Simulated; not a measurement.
Band structure of AgCl

```
Ag Cl
1.0
     0.00000    2.77266    2.77266
     2.77266    0.00000    2.77266
     2.77266    2.77266    0.00000
Ag Cl
1 1
Direct
  0.00000 0.00000 0.00000
  0.50000 0.50000 0.50000
```

Atoms are numbered in the order listed.

Structure from Materials Project entry mp-22922 (possibly hypothetical), not relaxed further.

Theory: DFT, r2SCAN, all-electron LAPW, scalar-relativistic.

Sampling and basis: a Γ-centred 9×9×9 k mesh, Fermi–Dirac smearing of 0.01 eV, basis error target 0.5 meV/atom, no spin polarisation.

Points in fractions of the reciprocal vectors of this cell: Γ (0, 0, 0), X (0.5, 0, 0.5), U (0.625, 0.25, 0.625), K (0.375, 0.375, 0.75), L (0.5, 0.5, 0.5), W (0.5, 0.25, 0.75). The path joins them by straight lines in the order Γ–X–U–K–Γ–L–W–X; legs that retrace an earlier one aren't tabulated. Energies are in eV from the top of the valence band.

Problem. Metal or insulator at this level of theory?

Solution. An insulator or semiconductor: gap 1.48 eV, indirect from L (0.5, 0.5, 0.5) to Γ.

Problem. Tabulate bands 15 to 19, counted from the lowest band of the run, along the path.

Solution. 
| k (1/Å) | point | band 15 | band 16 | band 17 | band 18 | band 19 |
| --- | --- | --- | --- | --- | --- | --- |
| 0.00 | Γ | -2.41 | -2.40 | -2.40 | 1.48 | 11.20 |
| 0.28 |  | -2.00 | -2.00 | -1.51 | 2.43 | 10.15 |
| 0.57 |  | -1.80 | -1.80 | -1.27 | 3.96 | 8.04 |
| 0.85 |  | -1.88 | -1.88 | -1.52 | 3.49 | 8.50 |
| 1.13 | X | -1.98 | -1.98 | -1.86 | 2.98 | 8.31 |
| 1.23 |  | -1.99 | -1.97 | -1.83 | 3.07 | 8.28 |
| 1.33 |  | -1.95 | -1.78 | -1.76 | 3.33 | 8.20 |
| 1.43 |  | -1.91 | -1.69 | -1.42 | 3.72 | 8.02 |
| 1.53 | U | -1.87 | -1.64 | -1.05 | 4.20 | 7.72 |
| 1.71 |  | -1.87 | -1.61 | -0.93 | 4.63 | 7.53 |
| 1.88 |  | -1.90 | -1.59 | -0.92 | 4.97 | 7.36 |
| 2.05 |  | -1.87 | -1.61 | -0.93 | 4.63 | 7.53 |
| 2.23 | K | -1.87 | -1.64 | -1.05 | 4.20 | 7.72 |
| 2.53 |  | -1.73 | -1.59 | -0.18 | 5.78 | 6.31 |
| 2.83 |  | -1.74 | -1.69 | -0.24 | 4.32 | 7.93 |
| 3.13 |  | -1.99 | -1.91 | -1.20 | 2.47 | 9.75 |
| 3.43 | Γ | -2.41 | -2.40 | -2.40 | 1.48 | 11.20 |
| 3.67 |  | -2.17 | -1.58 | -1.58 | 2.16 | 9.91 |
| 3.92 |  | -2.01 | -0.81 | -0.81 | 3.48 | 8.31 |
| 4.17 |  | -1.85 | -0.22 | -0.22 | 4.49 | 7.38 |
| 4.41 | L | -1.77 | 0.00 | 0.00 | 4.73 | 7.22 |
| 4.61 |  | -1.79 | -0.32 | -0.12 | 5.18 | 6.51 |
| 4.81 |  | -1.84 | -0.98 | -0.47 | 5.58 | 6.18 |
| 5.01 |  | -1.90 | -1.59 | -0.92 | 4.97 | 7.36 |
| 5.21 | W | -1.98 | -1.95 | -1.14 | 4.77 | 8.36 |
| 5.35 |  | -1.96 | -1.95 | -1.22 | 4.38 | 8.22 |
| 5.50 |  | -1.97 | -1.96 | -1.45 | 3.68 | 8.21 |
| 5.64 |  | -1.98 | -1.97 | -1.77 | 3.16 | 8.27 |
| 5.78 | X | -1.98 | -1.98 | -1.86 | 2.98 | 8.31 |

Kohn–Sham gaps of semilocal functionals usually fall short of measured ones.

Cost: the run behind this (2 atoms in its input) took 15 s of wall time on one thread (processor not recorded). The program was a development build.
